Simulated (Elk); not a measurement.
What a change of settings does: AgBr

First run: DFT, PBE, all-electron APW+lo, core hole, Dirac cores, scalar-relativistic bands (Elk 11.2.3 with local patches).

Command: `OMP_NUM_THREADS=1 elk` It took 11 s on 1 thread of Arm Neoverse V1 (shared host), peak memory 0.05 GiB.

```
tasks
  0
  10

xctype
  20

rgkmax
  7.0

gmaxvr
  12.0

lmaxapw
  8

lmaxo
  6

lmaxi
  3

nrmtscf
  1.5

nempty
  10

epspot
  1e-06

epsengy
  1e-05

maxscl
  120

lradstp
  4

swidth
  0.001

sppath
  './'

avec
  0.00000000000 5.42379743659 5.42379743659
  5.42379743659 0.00000000000 5.42379743659
  5.42379743659 5.42379743659 0.00000000000

atoms
  2
  'Ag.in'
  1
  0.000000000000 0.000000000000 0.000000000000   0.000 0.000 0.000
  'Br_h1.in'
  1
  0.500000000000 0.500000000000 0.500000000000   0.000 0.000 0.000

ngridk
  6 6 6

wplot
  150 100 1
  -0.45 0.75
```

Br_h1.in (head):

```
 'Br_h1'    : spsymb
  -35.0000    : spzn
  0.338062E-06    2.4700    34.9262    500    : rminsp, rmt, rmaxsp, nrmt
  12                                        : nstsp
   1   0   1   2.00000  T    : nsp, lsp, ksp, occsp, spcore
   2   0   1   2.00000  T
   2   1   1   2.00000  T
   2   1   2   4.00000  T
   3   0   1   2.00000  T
   3   1   1   2.00000  T
   3   1   2   3.00000  T
   3   2   2   4.00000  F
   3   2   3   6.00000  F
   4   0   1   2.00000  F
   4   1   1   2.00000  F
   4   1   2   4.00000  F
```

The cell is entry 1509151 of the Crystallography Open Database, unrelaxed; the entry departs somewhat from later or room-temperature determinations.

This run: hole of 1 electron in 3p3/2 of atom 2 (Br).

It converges in 17 loops, with a charge error of 0.0003 e.

A second input differs as follows:

```diff
# blocks are written on one line here
-tasks: 0 | 10
+tasks: 0
-maxscl: 120
+maxscl: 100
-swidth: 0.001
+swidth: 0.05
-wplot: 150 100 1 | -0.45 0.75
```

What is wrong with it, and what does the program do?

The change was made to test wide smearing. The run converges in 18 loops, with a total energy (smearing term included) -1.14 eV/atom against the first run's, with a charge error of 0.0003 e. Compare each number with the sound run's before taking it for a property of the system. The log ends:
```
  species : 2 (Br_h1)
   atom 1                    :    33.51010660     (  0.5677893849E-05)
 total in muffin-tins        :    79.50182856
 total calculated charge     :    81.99970823
 total charge                :    82.00000000
 error                       :   0.2917744790E-03
┌──────────────────────────────┐
│ Self-consistent loop stopped │
└──────────────────────────────┘
Wrote STATE.OUT
```
